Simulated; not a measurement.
## Calculated coordination and ³³S quadrupole coupling for Al₂ZnS₄

Cell: a computed structure from the Materials Project (it need not be an observed phase), atoms as given.

Space group Pnma (No. 62); a = 12.4750, b = 7.2218, c = 5.9105 Å.

```csv
site,Wyckoff,site symmetry,x,y,z
Al1,4c,.m.,0.9147,0.7500,0.5895
Al5,4a,-1,0.0000,0.5000,0.0000
Zn,4c,.m.,0.7339,0.7500,0.0037
S13,4c,.m.,0.9139,0.7500,0.2089
S17,4c,.m.,0.5759,0.7500,0.7319
S21,8d,1,0.8400,0.5032,0.7599
```

One atom of each set is listed.

All values are calculated (DFT, PBE, plane waves and PAW, scalar-relativistic, 420 eV cutoff, Γ-centred 3×4×5 k-points, Fermi–Dirac smearing 0.02 eV), not measured.

Q(³³S) = -69.40 mb.

Task: Order the S environments from the weakest to the strongest quadrupole coupling.
A. S21: 2 Al at 2.25–2.45 Å, 2 Zn at 2.55–2.65 Å
B. S13: 3 Al at 2.25–2.44 Å, 1 Zn at 2.55 Å
C. S17: 3 Al at 2.27–2.46 Å, 1 Zn at 2.54 Å

Result: C (2.96 MHz, η = 0.09), A (4.14 MHz, η = 0.68), B (7.48 MHz, η = 0.52).

At S17 V_zz points along its one bond to Zn (within 3°). At S13 V_zz points along its shortest bond, to Al (within 8°).

Time and hardware: the run behind this (28 atoms in its input) took 2 min of wall time on one thread of Arm Neoverse V2. Launch command: `dft run input.yaml --threads 1 --pin off --max-ram 2560MiB --backend cpu --events-out ev --progress --plain --runs-dir out`. The host was shared, and the program was a development build.
